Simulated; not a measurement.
**NbW under changes of volume**

One of the cells (16.911 Å³/atom); the others are scaled copies at fixed shape and fractional positions:

```xyz
2
Lattice="1.6174 -2.2736 0.0000 1.6174 2.2736 0.0000 0.0000 0.0000 4.5985" Properties=species:S:1:pos:R:3 pbc="T T T"
W     1.6174    0.0000    2.2992
Nb    0.0000    0.0000    0.0000
```

The cell comes from a database or a generator and needn't be the stable form of this composition.

| Quantity | Value |
| --- | --- |
| Program | unnamed code |
| Functional | LDA |
| Potentials or basis | built-in PAW |
| Cutoff | 420 eV (not typed: the program's choice for these potentials) |
| k mesh | 10 × 10 × 6 |
| Occupations | fermi-dirac, width 0.05 eV |
| Spin | no spin polarisation |

```tsv
volume (Å³/atom)	energy over the lowest point (meV/atom)	pressure (GPa)
15.896	1.88	3.7
16.234	0.00	-1.9
16.572	9.38	-6.9
16.911	28.88	-11.4
17.249	57.45	-15.5
17.587	94.15	-19.1
17.925	?	?
```

**Question.** What does the run at 17.925 Å³/atom give?

**Answer.** Energy over the lowest point 138.12 meV/atom; pressure -22.4 GPa.

Worked out: A Birch-Murnaghan fit of order 3 (a polynomial in V^(-2/3)) to the other rows has its minimum at 16.12 Å³/atom with B0 = V·E''(V) = 263 GPa and B' = 4.1 at fixed shape and positions, which overstates the stiffness. It gives 138.19 meV/atom at 17.925 Å³/atom, against the run's 138.12, and -dE/dV = -22.5 GPa, against -22.4.

Energies are extrapolated to zero smearing.

Caveats: the PAW data sets come from PBE, with cores solved anew for the run's functional, which leaves a small shift of forces and pressure.

Time and hardware: 7 timed runs behind this (LDA single point; inputs of 2 atoms) took 2.8 to 4.1 s of wall time each (median 4 s), on one thread of Intel Xeon at 2.3 GHz. Launch command: `dft run input.yaml --threads 1 --pin off --max-ram 3584MiB --backend cpu --events-out ev --progress --plain --runs-dir out`. The hosts were shared, and the program was a development build.
